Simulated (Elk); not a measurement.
## MgSe: interstitial charge against volume per atom

All results are calculated (Elk 11.2.3 patched). All-electron APW+lo DFT of a crystal at fixed atoms; charges and moments inside the muffin-tin spheres and between them, moments signed along the start.

Cell of the first row (space group Fm-3m, No. 225):
```
MgSe
1.0
      0.0000     2.6779     2.6779
      2.6779     0.0000     2.6779
      2.6779     2.6779     0.0000
Mg Se
1 1
Direct
  0.00000 0.00000 0.00000
  0.50000 0.50000 0.50000
```

Settings of every row: method all-electron APW+lo; functional PBE; relativity scalar; k mesh 8x8x8; filling fermi-dirac; smearing width 0.0136 eV; radius times cutoff 8; density cutoff 16 1/bohr; wave l max 10; potential l max 7; inner l max 3; radial mesh scale 2; empty states per atom 8; radial step 4; loop limit 120; point nuclei yes; added local orbitals Mg d.

Atom:
| element | start moment (sign of the seed field) | sphere radius (Å) |
| --- | --- | --- |
| Mg | 0 | 1.1642 |
| Se | 0 | 1.27 |

Limits: the cell comes from a prototype or a list of computed structures and needn't be the stable phase.

| row | volume per atom (Å³) | interstitial charge (electrons) |
| --- | --- | --- |
| 1 | 19.204 | 2.8496 |
| 2 | 19.613 | 2.8813 |
| 3 | 20.021 | 2.9112 |
| 4 | 20.225 | 2.9255 |
| 5 | 20.43 | 2.9394 |
| 6 | 20.634 | ? |
| 7 | 20.838 | 2.9662 |
| 8 | 21.247 | 2.9914 |
| 9 | 21.656 | 3.0154 |

Question: what interstitial charge should row 6 give?

Worked fit of interstitial charge. Take t = volume per atom − 20, in Å³. The shown rows have t = -0.796, -0.387, 0.021, 0.225, 0.43, 0.838, 1.247, 1.656. Least squares give interstitial charge = 2.90958 + 0.071524 × t − 0.004649 × t² electrons; a straight line predicts inner rows, each left out in turn, worse (root mean square 0.0022 against 0.00013 electrons). The rows lie off it by -0.0001, 0.0001, 0.0001, 0.0001, -0.0001, -0.0001, -0.0001, 0.0001. The withheld row has t = 0.634, so the fit gives 2.90958 + 0.071524 × (0.634) − 0.004649 × (0.634)² = 2.9531 electrons.

The calculation gave 2.9530 electrons. The fit lies 0.0001 electrons (0.06 % of the column's range) above it, one unit of the last digit.

Run times: 9 timed runs behind this (inputs of 2 atoms) needed 29 to 34 s of wall time each (median 31 s), on one thread of Arm Neoverse N1. Launch command: `OMP_NUM_THREADS=1 elk`. The hosts were shared, so the times are rough.
